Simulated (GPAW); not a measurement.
Runs of GPAW 26.7.0 on AlNi. It takes space group Pm-3m (No. 221, cubic). Conventional cell: a = 2.881 Å, b = 2.881 Å, c = 2.881 Å, α = 90.00°, β = 90.00°, γ = 90.00°. Ni (site symmetry m-3m) has 8 Al at 2.50 Å as nearest neighbours. Around Al (site symmetry m-3m) lie 8 Ni at 2.50 Å. 

```csv
task,level,potentials or basis,cell,k mesh,band path,band points,optimizer,fmax,max steps,gap on the mesh (eV),pressure (GPa),moment (μB),relaxed volume (Å³/atom)
band structure,PW91,"PAW data sets generated in the run's folder for this functional, pw",as given,7 × 7 × 7,"GXMGRX,MR",80,-,-,-,-,2.4,0.00,-
band structure,r2SCAN,"GPAW PAW data sets (gpaw-data 1.2.1), pw",as given,7 × 7 × 7,"GXMGRX,MR",60,-,-,-,-,-1.7,0.00,-
band structure,PBEint,"PAW data sets generated in the run's folder for this functional, pw",as given,7 × 7 × 7,"GXMGRX,MR",60,-,-,-,-,-0.1,0.00,-
relaxation of cell and atoms,PBEsol+D4,"PAW data sets generated in the run's folder for this functional, pw",relaxed,9 × 9 × 9,-,-,BFGS,0.02 eV/Å,60,none,0.2,0.00,11.58
relaxation of cell and atoms,PBEsol,"PAW data sets generated in the run's folder for this functional, pw",relaxed,9 × 9 × 9,-,-,BFGS,0.02 eV/Å,60,none,0.0,0.00,(b)
relaxation of cell and atoms,PBEsol+D3,"PAW data sets generated in the run's folder for this functional, pw",relaxed,9 × 9 × 9,-,-,BFGS,0.02 eV/Å,60,none,0.3,0.00,11.47
relaxation of cell and atoms,PBEsol+D3(BJ)+ATM,"PAW data sets generated in the run's folder for this functional, pw",relaxed,9 × 9 × 9,-,-,BFGS,0.02 eV/Å,60,none,0.3,0.00,(a)
```

Alike in all rows: spin collinear, ferromagnetic start; cutoff (eV) 600; smearing fermi-dirac 0.05 eV.

Question: Estimate the missing entries.

Answer: (a) 11.49; (b) 11.80.

Caveats: the stock nickel data set gives pressures a few GPa off other programs; each step starts from the last one's moments, so a moment once lost doesn't come back (some runs); the real-space grid changes only in steps as the cell moves (some runs); pairwise dispersion overbinds metals, which lowers pressure and volume (some runs); the PAW data sets were made with another functional, which shifts forces and pressure a little (some runs).

A k mesh can miss the band edges.

A gap of «none» marks a metal or a gap under the smearing width.

Not every run made on this cell is shown here.

Cost: 7 timed runs behind this (inputs of 2 atoms) needed 36 s to 1.9 min of wall time each (median 84 s), on one thread of Arm Neoverse V1 or Intel Xeon Platinum 8488C (Sapphire Rapids). For example: PW91 band structure, 36 s; PBEint band structure, 42 s; PBEsol cell relaxation, 83 s; PBEsol+D3 cell relaxation, 84 s; PBEsol+D4 cell relaxation, 89 s; r2SCAN band structure, 1.9 min. This isn't a like-for-like benchmark. The hosts were shared with other jobs, which can slow a run.
